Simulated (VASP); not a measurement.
# CdO: molecular dynamics with a thermostat

CdO, Fm-3m (no. 225), 8 atoms in the cell. PBE, molecular dynamics; PAW potentials Cd, O (PBE set).

Ensemble: Nose-Hoover; Target temperature (K): 1000.

## Input

INCAR:
```
SYSTEM = CdO
GGA      = PE             ! functional
PREC     = Normal         ! precision mode
ENCUT    = 400            ! plane-wave cutoff, eV
EDIFF    = 1E-6           ! SCF threshold, eV
NELMIN   = 4            
NELM     = 60             ! most SCF steps
ALGO     = Normal         ! electronic algorithm
LREAL    = Auto         
LASPH    = .True.         ! aspherical terms in the spheres
ISMEAR   = 0              ! smearing method
SIGMA    = 0.05           ! smearing width, eV
ISYM     = 0            
LWAVE    = .False.        ! write WAVECAR
LCHARG   = .False.        ! write CHGCAR
IBRION   = 0              ! ionic algorithm
NSW      = 60             ! ionic steps
POTIM    = 1.0            ! step
TEBEG    = 1000         
ISIF     = 2              ! what is computed and relaxed
RANDOM_SEED= 7452 0 0     
MDALGO   = 2            
SMASS    = 0            
KPAR     = 2             
```

KPOINTS:
```
k-points
0
Monkhorst-Pack
  2 2 2
```

POSCAR:
```
CdO
1.0
    4.6990000000      0.0000000000      0.0000000000
    0.0000000000      4.6990000000      0.0000000000
    0.0000000000      0.0000000000      4.6990000000
Cd O
4 4
Direct
    0.0000000000      0.0000000000      0.0000000000
    0.0000000000      0.5000000000      0.5000000000
    0.5000000000      0.0000000000      0.5000000000
    0.5000000000      0.5000000000      0.0000000000
    0.5000000000      0.0000000000      0.0000000000
    0.5000000000      0.5000000000      0.5000000000
    0.0000000000      0.0000000000      0.5000000000
    0.0000000000      0.5000000000      0.0000000000
```

Commands:
```
cat potpaw_PBE.64/Cd/POTCAR potpaw_PBE.64/O/POTCAR > POTCAR
mpirun -np 2 vasp_std > vasp.out
```

## Result

- Mean temperature (K): 952
- Standard error of the mean temperature (K): 118.0
- Relative fluctuation of the kinetic energy: 0.286
- Canonical value of that fluctuation: 0.309
- Rise of the mean potential energy above the start (meV/atom): 60.2
- Electronic steps per ionic step after the first: 4.1

Course of the run:

| Time (fs) | Temperature (K) | Potential energy less the first (meV/atom) |
|---|---|---|
| 1 | 1000 | 0.0 |
| 6 | 958 | 5.0 |
| 10 | 886 | 15.2 |
| 15 | 809 | 32.5 |
| 19 | 801 | 47.3 |
| 24 | 913 | 63.0 |
| 28 | 1119 | 71.3 |
| 33 | 1413 | 75.7 |
| 37 | 1467 | 76.5 |
| 42 | 1201 | 78.3 |
| 46 | 909 | 81.8 |
| 51 | 651 | 88.9 |
| 55 | 549 | 96.4 |
| 60 | 538 | 108.3 |

REPORT:
```
MDALGO =   2
               SCALING =       0
                 CNEXP =     9.000   14.000
           RANDOM_SEED =              7452                0                0

   original number of atomic DOF:         21
   number of independent constraints:      0
   number of active DOF:                  21

========================================
         MD step No.       1
========================================

  Atomic velocities initialized by STEP_tb

  >Energies
                    E_tot             E_pot             E_kin               EPS                ES
   e_b>   -0.29781397E+02   -0.30686223E+02    0.90482551E+00    0.00000000E+00    0.00000000E+00

  >Temperature
               T_sim     T_inst
   tmprt>   1000.000   1000.000

  >Thermostat:
           s(n+1) sdot(n+1)      s(n)   sdot(n)        Qs
   s_b>   0.00000   0.00000   0.00000   0.00000   0.06410

           RANDOM_SEED =              7452               48                0

[... steps left out ...]

========================================
         MD step No.      60
========================================

  >Energies
                    E_tot             E_pot             E_kin               EPS                ES
   e_b>   -0.29781414E+02   -0.29819892E+02    0.48713362E+00    0.76187989E-01   -0.52484354E+00

  >Temperature
               T_sim     T_inst
   tmprt>   1000.000    538.373

  >Thermostat:
           s(n+1) sdot(n+1)      s(n)   sdot(n)        Qs
   s_b>  -0.32507  -0.03786  -0.29002  -0.03223   0.06410

           RANDOM_SEED =              7452               48                0
```

OSZICAR:
```
N       E                     dE             d eps       ncg     rms          rms(c)
DAV:   1     0.578307048551E+03    0.57831E+03   -0.35311E+04   344   0.143E+03
DAV:   2     0.183009303587E+01   -0.57648E+03   -0.55755E+03   367   0.419E+02
DAV:   3    -0.374876086484E+02   -0.39318E+02   -0.39041E+02   400   0.114E+02
DAV:   4    -0.378816639958E+02   -0.39406E+00   -0.39333E+00   365   0.117E+01
DAV:   5    -0.378841976635E+02   -0.25337E-02   -0.25335E-02   377   0.865E-01    0.211E+01
DAV:   6    -0.306849404964E+02    0.71993E+01   -0.29525E+01   507   0.555E+01    0.180E+01
DAV:   7    -0.307974947322E+02   -0.11255E+00   -0.40278E+00   344   0.127E+01    0.992E+00
DAV:   8    -0.307568313853E+02    0.40663E-01   -0.10582E+00   376   0.598E+00    0.224E+00
DAV:   9    -0.306843165282E+02    0.72515E-01   -0.25173E-01   484   0.361E+00    0.415E-01
DAV:  10    -0.306862584092E+02   -0.19419E-02   -0.17507E-02   344   0.920E-01    0.180E-01
DAV:  11    -0.306862161128E+02    0.42296E-04   -0.19359E-03   452   0.303E-01    0.134E-01
DAV:  12    -0.306862224229E+02   -0.63100E-05   -0.20698E-04   379   0.110E-01    0.187E-02
[... left out ...]
     58 T=   528. E= -.29781472E+02 F= -.29861303E+02 E0= -.29861303E+02  EK= 0.47764E+00 SP= -.43E+00 SK= 0.31E-01
     59 T=   531. E= -.29781450E+02 F= -.29841220E+02 E0= -.29841220E+02  EK= 0.48010E+00 SP= -.47E+00 SK= 0.51E-01
[... last step whole ...]
       N       E                     dE             d eps       ncg     rms          rms(c)
DAV:   1    -0.298198910219E+02    0.21329E-01   -0.39115E-03   196   0.991E-01    0.215E-03
DAV:   2    -0.298198921565E+02   -0.11346E-05   -0.16661E-05   356   0.228E-02    0.195E-03
DAV:   3    -0.298198921380E+02    0.18475E-07   -0.79125E-08   181   0.193E-03    0.135E-03
DAV:   4    -0.298198921347E+02    0.32915E-08   -0.21580E-08   172   0.807E-04
     60 T=   538. E= -.29781414E+02 F= -.29819892E+02 E0= -.29819892E+02  EK= 0.48713E+00 SP= -.52E+00 SK= 0.76E-01
```

Limits: 60 fs of 8 atoms are too short for converged averages; the cell is only 4.7 Å across, so each atom moves in step with near copies of itself.

VASP 6.6.1 took 144 s on 2 cores (AMD EPYC 7R13 (Zen 3)), a shared host.
